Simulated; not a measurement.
## Calculated gradients around a point defect for SnS with Se replacing S

Defect: Se replacing S, neutral cell, 54 atoms; a supercell of SnS (rock salt type, Fm-3m) built from an entry of the Crystallography Open Database (COD), with all atoms left at the host's positions.

Space group Fm-3m (No. 225); a = 17.4000 Å.

| site | Wyckoff | site symmetry | x | y | z |
| --- | --- | --- | --- | --- | --- |
| Sn1 | 32f | .3m | 0.1667 | 0.1667 | 0.1667 |
| Sn3 | 24e | 4m.m | 0.5000 | 0.5000 | 0.1667 |
| Sn5 | 48i | m.m2 | 0.5000 | 0.3333 | 0.3333 |
| Sn14 | 4b | m-3m | 0.5000 | 0.5000 | 0.5000 |
| Se | 4a | m-3m | 0.0000 | 0.0000 | 0.0000 |
| S29 | 48h | m.m2 | 0.1667 | 0.1667 | 0.0000 |
| S32 | 32f | .3m | 0.3333 | 0.1667 | 0.1667 |
| S42 | 24e | 4m.m | 0.5000 | 0.5000 | 0.3333 |

One atom of each set is listed; the run and its k-mesh use a cell of 54 atoms with edges of 12.30, 12.30, 12.30 Å.

The numbers come from a DFT calculation (PBE, plane waves and PAW, scalar-relativistic, 420 eV cutoff, Γ-centred 2×2×2 k-points, Fermi–Dirac smearing 0.01 eV).

V_zz is the principal component of the electric field gradient with the largest magnitude, η = (V_xx − V_yy)/V_zz and C_Q = eQV_zz/h.

Moments used: Q(33S) = -69.40 mb. A dash for C_Q marks nuclei without such a moment.

Q: What gradients do the nuclei at and around the defect feel?

A: The run is not spin-polarised.

```tsv
site	atoms alike	distance (Å)	to the next image (Å)	V_zz (10²¹ V/m²)	η	C_Q (MHz)
Se	1	0.00	12.30	0.00	–	–
Sn3	6	2.90	10.46	-2.01	0.00	–
S29	12	4.10	8.20	0.047	0.65	-0.079
Sn1	8	5.02	8.70	-0.014	0.00	–
S42	6	5.80	9.17	0.025	0.00	-0.041
Sn5	12	6.48	6.48	0.036	0.25	–
S32	8	7.10	7.10	-0.004	0.00	0.007
Sn14	1	8.70	8.70	0.00	–	–
```

In the pure host every site is cubic and has no gradient, so all of these come from the defect and its images; values under about 0.05 can also be numerical noise.

The impurity has 6 Sn at 2.90 Å.

The defect repeats with the cell of 54 atoms, so it feels its images. Sn5, S32 and Sn14 lie about as near to a second image as to the first, so V_zz and η there (zeros too) aren't those beside a lone defect. Without spin–orbit coupling (the program notes it for Sn) the gradients can shift by some per cent, and by up to a factor of two as the program warns. With a gap of 0.6 eV on this mesh, small gradients can still move by 0.1 × 10²¹ V/m² or more as the k-mesh gets denser. The neighbours have not yet relaxed around the defect (largest force 0.35 eV/Å), and relaxing can change the values around it severalfold.

Cost: the run behind this (54 atoms in its input) needed 25 s (wall time) on 4 threads of Intel Xeon 6975P-C (Granite Rapids), with a peak memory of 6.1 GiB. Launch command: `dft run input.yaml --threads 4 --pin off --max-ram 8192MiB --backend cpu --events-out ev --progress --plain --runs-dir out`. The machine was shared, and the program was a development build.
